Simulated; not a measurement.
**How much do the gradients of ZnSO4 depend on the method?**

Cell: a COD entry, ions relaxed with PBE at fixed cell.

```cif
data_ZnSO4
_symmetry_space_group_name_H-M 'Pnma'
_symmetry_Int_Tables_number 62
_cell_length_a 8.6040
_cell_length_b 6.7460
_cell_length_c 4.7740
_cell_angle_alpha 90.000
_cell_angle_beta 90.000
_cell_angle_gamma 90.000
loop_
_atom_site_label
_atom_site_type_symbol
_atom_site_symmetry_multiplicity
_atom_site_Wyckoff_symbol
_atom_site_fract_x
_atom_site_fract_y
_atom_site_fract_z
Zn Zn 4 a 0.0000 0.0000 0.0000
S S 4 c 0.1788 0.2500 0.4722
O9 O 4 c 0.1283 0.2500 0.7718
O13 O 4 c 0.3550 0.2500 0.4504
O17 O 8 d 0.1250 0.0657 0.3364
```

One atom of each set is listed.

First run. Level of theory: DFT, PBE, plane waves and PAW, scalar-relativistic, 420 eV cutoff, Γ-centred 3×3×4 k-points, Fermi–Dirac smearing 0.02 eV.

```csv
site,V_zz (10²¹ V/m²),η
Zn,6.68,0.76
S,-1.02,0.76
O9,14.16,0.28
O13,14.34,0.49
O17,14.39,0.30
```

Second run. The same atoms and settings, except that the functional is r2SCAN and the cutoff is 500 eV.

Task: What does the second run give?

Result: 

```tsv
site	V_zz	η	change of V_zz
Zn	6.71	0.77	+0.03
S	1.00	0.98	–
O9	14.62	0.26	+0.46
O13	14.82	0.45	+0.48
O17	14.75	0.29	+0.36
```

The largest change of V_zz along a kept axis is on O13, from 14.34 to 14.82. In per cent, |V_zz| changes by 0 on Zn, +2 to +3 on O (all sites that start above 0.5, bar those whose gradient vanishes or changes sign or whose main axis turns by over 40°). On S the largest principal value lies along another axis in the second run, so the two V_zz can't be compared directly.

For the second run: At this cell the principal stresses reach 5 GPa in size with r2SCAN, which can matter for small gradients. The largest force is 0.6 eV/Å, so the atoms aren't at the calculated equilibrium and relaxing them would move these values. With these PAW files V_zz is typically within 2 to 3 % of all-electron values, but misses above 10 % occur on Zn.

Time and hardware: of two timed runs behind this (inputs of 24 atoms), the shorter needed 70 s of wall time and the longer 1.7 min, on one thread of Arm Neoverse V2. Launch command: `dft run input.yaml --threads 1 --pin off --max-ram 3072MiB --backend cpu --events-out ev --progress --plain --runs-dir out`. The hosts were shared, and the program was a development build.
